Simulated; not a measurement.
# CeSiO4: a single-point run

The task is a single point on CeSiO4 that gives the gradients at the nuclei.

Computed with an electronic-structure code (DFT, PBE, plane-wave PAW, default files, scalar-relativistic, unless a step's input says otherwise).

## 1. Starting point

It takes space group I4_1/amd (No. 141, tetragonal). Conventional cell: a = 6.956 Å, b = 6.956 Å, c = 6.195 Å, α = 90.00°, β = 90.00°, γ = 90.00°. Ce (site symmetry -4m2) has 8 O at 2.27 to 2.36 Å as nearest neighbours. Si (site symmetry -4m2) is surrounded by 4 O at 1.66 Å. O (site symmetry m) has 1 Si at 1.66 Å and 2 Ce at 2.27 to 2.36 Å as nearest neighbours.

Structure file:

```
Ce Si O
1.0
    -3.47820    3.47820    3.09765
     3.47820   -3.47820    3.09765
     3.47820    3.47820   -3.09765
Ce Si O
2 2 8
Cartesian
  0.0000 3.4782 1.5488
  0.0000 0.0000 0.0000
  3.4782 0.0000 1.5488
  0.0000 0.0000 3.0976
  3.4782 2.2274 -1.0910
  4.7290 0.0000 0.4578
  0.0000 1.2508 2.0067
  2.2274 0.0000 0.4578
  3.4782 1.2508 2.6398
  1.2508 0.0000 4.1886
  3.4782 -1.2508 2.6398
  2.2274 3.4782 1.0910
```

## 2. The run

input.yaml

```yaml
crystal:
  lattice:
    - [-3.4782, 3.4782, 3.09765]
    - [3.4782, -3.4782, 3.09765]
    - [3.4782, 3.4782, -3.09765]
  atoms:
    - { symbol: Ce, position: [0.75, 0.25, 0.5] }
    - { symbol: Ce, position: [0.0, 0.0, 0.0] }
    - { symbol: Si, position: [0.25, 0.75, 0.5] }
    - { symbol: Si, position: [0.5, 0.5, 0.0] }
    - { symbol: O, position: [0.1441, 0.3239, 0.8202] }
    - { symbol: O, position: [0.0739, 0.7537, 0.6798] }
    - { symbol: O, position: [0.5037, 0.3239, 0.1798] }
    - { symbol: O, position: [0.0739, 0.3941, 0.3202] }
    - { symbol: O, position: [0.6059, 0.9261, 0.6798] }
    - { symbol: O, position: [0.6761, 0.8559, 0.1798] }
    - { symbol: O, position: [0.2463, 0.9261, 0.3202] }
    - { symbol: O, position: [0.6761, 0.4963, 0.8202] }
kpoints:
  mp_grid: { grid: [5, 5, 5] }
scf:
  occupations: { method: fermi_dirac, width: 0.02 }
  mixing: { algorithm: anderson, beta: 0.005, ndim: 1 }
  max_iter: 100
hamiltonian:
  xc: pbe
  pseudopotentials: { kind: paw }
output:
  forces: true
  stress: true
  populations: true
  efg: { quadrupole_moments_barn: { O: -0.02558 }, contact_densities: true }
```

On the command line:

```sh
$ dft run input.yaml --threads 1 --pin off --max-ram 2560MiB --backend cpu --events-out ev --progress --plain --runs-dir out
```

**Question.** How will this run end, and is anything wrong with its input?

The run converged and reported no error, with warnings (gradients without spin orbit). Convergence says nothing about whether the input makes sense.

Look at the input: scf.mixing.algorithm is anderson; scf.mixing.beta is 0.005; scf.mixing.ndim is 1. What could go wrong: mixing too weak. The residual crept for many cycles and then fell at once, which so weak a step can't do by itself: the program changed its mixing. Several mixing settings were changed at once, so this run can't tell how much each is to blame.

The test: delete scf.mixing.algorithm, scf.mixing.beta and scf.mixing.ndim (the default then holds).

Cost: of two timed runs behind this (inputs of 12 atoms), the shorter needed 13 s of wall time and the longer 62 s, on one thread of Arm Neoverse V2. The hosts were shared, and the program was a development build.
